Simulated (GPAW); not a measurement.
The system is Cu.

```
Cu
1.0
    -1.45399    1.46431    1.37398
     1.44871   -1.46799    1.37231
     1.42515    1.43915   -1.37783
Cu
1
Direct
  0.00000 0.00000 0.00000
```

This isn't the form of Cu at room conditions, which is fcc.

The cell isn't the ideal one: cell sheared at random, sigma 0.01, atoms nudged by 0.01 Å.

```yaml
Program: GPAW 26.7.0
Task: relaxation of cell and atoms
Functional: LDA
Potentials_or_basis: the program's PAW data sets (release 1.2.1) made for this functional
Cutoff: 600 eV
Basis: pw
k_mesh: 8 × 8 × 8
Occupations: fermi-dirac, width 0.05 eV
Spin: no spin polarisation
```

At the start: pressure -6.3 GPa; volume 11.46 Å³/atom.

How do energy, volume and symmetry change on relaxing?

Over 7 steps the energy falls by 8.9 meV/atom and the volume is 11.03 Å³/atom (-3.8 %); space group I4/mmm (No. 139, to 0.05 Å).

Step by step:
| step | energy change (eV) | largest force (eV/Å) | pressure (GPa) | volume (Å³) |
| --- | --- | --- | --- | --- |
| 1 | 0.0000 | 0.0000 | -6.26 | 11.46 |
| 2 | -0.0065 | 0.0000 | -3.22 | 11.24 |
| 3 | -0.0088 | 0.0000 | 0.49 | 11.00 |
| 4 | -0.0092 | 0.0000 | 0.48 | 11.00 |
| 5 | -0.0087 | 0.0000 | -0.11 | 11.04 |
| 6 | -0.0089 | 0.0000 | 0.06 | 11.02 |
| 7 | -0.0089 | 0.0000 | 0.01 | 11.03 |

Final structure:
```cif
data_structure
_symmetry_space_group_name_H-M 'P 1'
_symmetry_Int_Tables_number 1
_cell_length_a 2.4294
_cell_length_b 2.4278
_cell_length_c 2.4357
_cell_angle_alpha 108.563
_cell_angle_beta 108.314
_cell_angle_gamma 111.706
_cell_volume 11.03
loop_
_atom_site_label
_atom_site_type_symbol
_atom_site_fract_x
_atom_site_fract_y
_atom_site_fract_z
_atom_site_occupancy
Cu1 Cu 0.00000 0.00000 0.00000 1
```

Caveat: the k mesh is coarse (spacing up to 0.40 Å⁻¹), so the values aren't converged; with this Cu data set, volumes or pressures lay over 1.5 % or 2 GPa off other programs in two to four cells of ten; the real-space grid changes only in steps as the cell moves.

Timing: the LDA cell relaxation behind this took 2.3 min on one thread of Arm Neoverse V2. The host was shared with other jobs, which can slow a run.
